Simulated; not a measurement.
## VSe2: band structure with revPBE

VSe2:

```
CELL_PARAMETERS angstrom
3.35500 0.00000 0.00000
-1.67750 2.90552 0.00000
0.00000 0.00000 6.13400
ATOMIC_POSITIONS crystal
Se 0.66667 0.33333 0.75000
Se 0.33333 0.66667 0.25000
V 0.00000 0.00000 0.00000
```

```json
{
 "Program": "unnamed code",
 "Task": "band structure",
 "Functional": "revPBE",
 "Potentials or basis": "built-in PAW",
 "Cutoff": "420 eV (not typed: the program's choice for these potentials)",
 "k mesh": "9 × 9 × 5",
 "Occupations": "fermi-dirac, width 0.05 eV",
 "Spin": "collinear spin, ferromagnetic start",
 "Starting moments": "[0.0, 0.0, 2.0] μB",
 "Path": "[[\"G\", \"M\", \"K\", \"G\", \"A\", \"L\", \"H\", \"A\"], [\"L\", \"M\"], [\"K\", \"H\"]]",
 "Points for each segment of the path": "14"
}
```

| Property | Result |
| --- | --- |
| Pressure | 4.9 GPa |
| Largest force | 0.428 eV/Å |
| Band gap on the k mesh | none (metal or under the smearing width) |
| Net moment | 0.72 μB per cell |
| Absolute moment | 0.98 μB per cell |
| Site moments | Se -0.04; V +0.70 μB |

Forces in eV/Å, atoms in the order of the input:
```
Se   0.000  0.000 -0.428
Se   0.000  0.000  0.428
V    0.000  0.000  0.000
```

Stress tensor (GPa, compression positive):
```
3.96 0.00 0.00
0.00 3.96 0.00
0.00 0.00 6.75
```

Levels at the corners of the path, in eV from the Fermi level:
Spin up:
```
point  band 20  band 21  band 22  band 23  band 24  band 25  band 26  band 27
    Γ    -0.56    -0.56    -0.50    -0.40     0.79     0.79     3.13     3.13
    M    -3.05    -2.74    -1.32    -0.87     0.32     0.81     2.60     3.14
    K    -3.09    -3.04    -3.04     0.27     0.67     0.67     1.93     1.93
    Γ    -0.56    -0.56    -0.50    -0.40     0.79     0.79     3.13     3.13
    A    -2.60    -0.56    -0.56     0.22     0.63     0.63     3.37     3.37
    L    -2.86    -1.72    -1.20    -1.02     0.32     0.79     2.68     3.34
    H    -3.66    -2.67    -2.67     0.28     0.29     0.29     2.75     2.75
    A    -2.60    -0.56    -0.56     0.22     0.63     0.63     3.37     3.37
    L    -2.86    -1.72    -1.20    -1.02     0.32     0.79     2.68     3.34
    M    -3.05    -2.74    -1.32    -0.87     0.32     0.81     2.60     3.14
    K    -3.09    -3.04    -3.04     0.27     0.67     0.67     1.93     1.93
    H    -3.66    -2.67    -2.67     0.28     0.29     0.29     2.75     2.75
```
Spin down:
```
point  band 19  band 20  band 21  band 22  band 23  band 24  band 25  band 26
    Γ    -2.40    -0.42     0.25     0.26     0.26     0.71     0.71     3.28
    M    -3.18    -3.02    -2.54    -1.35    -0.23     1.15     1.66     2.91
    K    -4.56    -3.08    -2.93    -2.93     1.09     1.41     1.41     2.25
    Γ    -2.40    -0.42     0.25     0.26     0.26     0.71     0.71     3.28
    A    -2.37    -2.37     0.25     0.25     0.55     0.55     0.95     3.52
    L    -3.23    -2.68    -1.71    -1.05    -0.53     1.14     1.62     2.96
    H    -4.45    -3.65    -2.55    -2.55     1.03     1.03     1.09     3.03
    A    -2.37    -2.37     0.25     0.25     0.55     0.55     0.95     3.52
    L    -3.23    -2.68    -1.71    -1.05    -0.53     1.14     1.62     2.96
    M    -3.18    -3.02    -2.54    -1.35    -0.23     1.15     1.66     2.91
    K    -4.56    -3.08    -2.93    -2.93     1.09     1.41     1.41     2.25
    H    -4.45    -3.65    -2.55    -2.55     1.03     1.03     1.09     3.03
```

Wall time 8.8 s on 2 threads of Intel(R) Xeon(R) Platinum 8488C (Sapphire Rapids), on a shared host, peak memory 0.52 GiB.

Caveat: this functional lacks dispersion, which binds the layers, so the pressure and a relaxed spacing across them are unreliable; the PAW data sets come from PBE, with cores solved anew for the run's functional, which leaves a small shift of forces and pressure. With open d or f shells a metallic result of revPBE can be an artefact of self-interaction; +U or a hybrid may open a gap.
